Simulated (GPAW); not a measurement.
Set up this calculation in GPAW 26.7.0, as an ASE script.

| Quantity | Value |
| --- | --- |
| Task | single point |
| Functional | TB-mBJ |
| Potentials or basis | GPAW PAW data sets for LDA (gpaw-data 1.2.1) |
| Cutoff | 800 eV |
| Basis | pw |
| k mesh | 10 × 10 × 10 |
| Occupations | fermi-dirac, width 0.05 eV |
| Spin | no spin polarisation |
| Maxiter | 150 |

The system is SiC (Moissanite 3C).

```
Si C
1.0
     0.00000    2.17900    2.17900
     2.17900    0.00000    2.17900
     2.17900    2.17900    0.00000
Si C
1 1
Direct
  0.00000 0.00000 0.00000
  0.75000 0.75000 0.75000
```

These files were run (other wordings do the same):

run.py

```python
from ase import Atoms
from ase.dft.bandgap import bandgap
from ase.io import write
from gpaw import GPAW, PW

atoms = Atoms(['Si', 'C'],
              cell=[[0.0, 2.179, 2.179],
                    [2.179, 0.0, 2.179],
                    [2.179, 2.179, 0.0]],
              scaled_positions=[[0.0, 0.0, 0.0],
                                [0.75, 0.75, 0.75]],
              pbc=True)

calc = GPAW(mode=PW(800),
            xc='TB09',
            kpts={'size': (10, 10, 10), 'gamma': True},
            occupations={'name': 'fermi-dirac', 'width': 0.05},
            nbands=11,
            convergence={'density': 1e-05, 'energy': 1e-05},
            eigensolver='cg',
            maxiter=150,
            txt='gpaw.txt')
atoms.calc = calc
energy = atoms.get_potential_energy()
calc.write('gs.gpw')
write('result.traj', atoms)
print('Fermi level:', round(calc.get_fermi_level(), 4), 'eV')
print(f'Gap: {bandgap(calc)[0]:.4f} eV, direct: {bandgap(calc, direct=True)[0]:.4f} eV')
```

Potentials or basis: GPAW PAW data sets for LDA (gpaw-data 1.2.1), pw.

Run with:

```console
$ OMP_NUM_THREADS=1 python run.py
```

It gave:

```yaml
Band_gap_on_the_k_mesh: 2.30 eV, indirect (least direct gap 5.30 eV)
```

Caveat: a model potential gives levels but no total energy.

Run time: 29 s on 1 thread of Arm Neoverse V2, with other jobs on the host, peak memory 0.2 GiB.
